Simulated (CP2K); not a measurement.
BiO:

```
CELL_PARAMETERS angstrom
3.88352 0.00000 0.00000
1.82374 3.42866 0.00000
1.82374 1.09562 3.24889
ATOMIC_POSITIONS crystal
Bi 0.00727 0.00727 0.00727
O 0.26773 0.26773 0.26773
```

The cell comes from a database or a generator and needn't be the stable form of this composition.

Base run:

- Program: CP2K 2026.2
- Functional: PBEsol
- Potentials or basis: POTENTIAL_UZH Bi GTH-PBE-q5, O GTH-PBE-q6; TZVP-MOLOPT-PBE-GTH basis
- Density cutoff: 8163 eV
- k mesh: 8 × 8 × 8
- Occupations: fermi-dirac, width 0.05 eV
- Spin: no spin polarisation

Its results: band gap on the k mesh none (metal or under the smearing width); pressure 0.2 GPa; largest force 0.059 eV/Å.

Task: The run is repeated on the same cell with these changes: functional from PBEsol to PBE. What comes out?

Result: Band gap on the k mesh none (metal or under the smearing width); pressure 1.9 GPa; largest force 0.023 eV/Å.

PBE binds less tightly than PBEsol, so the same cell stands under more pressure.

Caveats: spin-orbit coupling is left out, which moves the levels of the heavy elements; the basis of atomic orbitals isn't converged, which shifts pressures, moduli and gaps; an odd number of electrons without spin polarisation forces a metal; a magnetic or distorted state may lie lower; the potentials were made for another functional, which shifts forces and pressure (some runs).

Not every run made on this cell is shown here.

Wall time of the runs with 2 atoms in the input: PBE band structure, 36 s; PBEsol single point, 36 s. They ran on one thread of Arm Neoverse V2. Launch command of the longer: `OMP_NUM_THREADS=1 cp2k.psmp -i bio_scf.inp -o bio_scf.out`. This isn't a like-for-like benchmark. The hosts were shared with other jobs.
